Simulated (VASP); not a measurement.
A run of VASP 6.6.1 is set up as follows.

INCAR

```
PREC = Accurate ; ENCUT = 520
EDIFF = 1E-6 ; ISMEAR = 0
SIGMA = 0.02 ; LREAL = False
LASPH = True ; NELM = 100
ALGO = Normal ; ISIF = 2
LWAVE = False ; LCHARG = True
GGA = PS ; LELF = True
LVHAR = True ; NBANDS = 16
```

KPOINTS

```
Automatic mesh
0
Gamma
  6 6 4
```

POSCAR

```
HCl
1.0
    3.9681033954      0.0000000000      0.0000000000
    0.0000000000      3.9806474964      0.0000000000
    0.0000000000      0.0000000000      5.2751199326
H Cl
2 2
Direct
    0.0000000000      0.0000000000      0.7108865697
    0.5000000000      0.5000000000      0.2108865697
    0.0000000000      0.0000000000      0.9571134303
    0.5000000000      0.5000000000      0.4571134303
```

Potentials or basis: VASP PAW PBE potentials, release 64 (H, Cl).

The run is started by

```bash
$ cat potpaw_PBE.64/H/POTCAR potpaw_PBE.64/Cl/POTCAR > POTCAR
$ mpirun -np 1 vasp_std > vasp.out
```

Problem. Estimate the band gap on the k mesh.

Solution. 5.10 eV.

Problem. Estimate the pressure.

Solution. -0.3 GPa.

Problem. What does it give for the largest force?

Solution. 0.101 eV/Å.

Stress tensor (GPa, compression positive):
```
-0.17  0.00  0.00
 0.00 -0.19  0.00
 0.00  0.00 -0.57
```

Caveat: the PAW data sets were made with another functional, which shifts forces and pressure a little. A k mesh can miss the band edges.

Timing: the PBEsol single point behind this (4 atoms in its input) took 71 s on one MPI rank of Intel Xeon Platinum 8375C (Ice Lake). The host was shared with other jobs, which can slow a run.
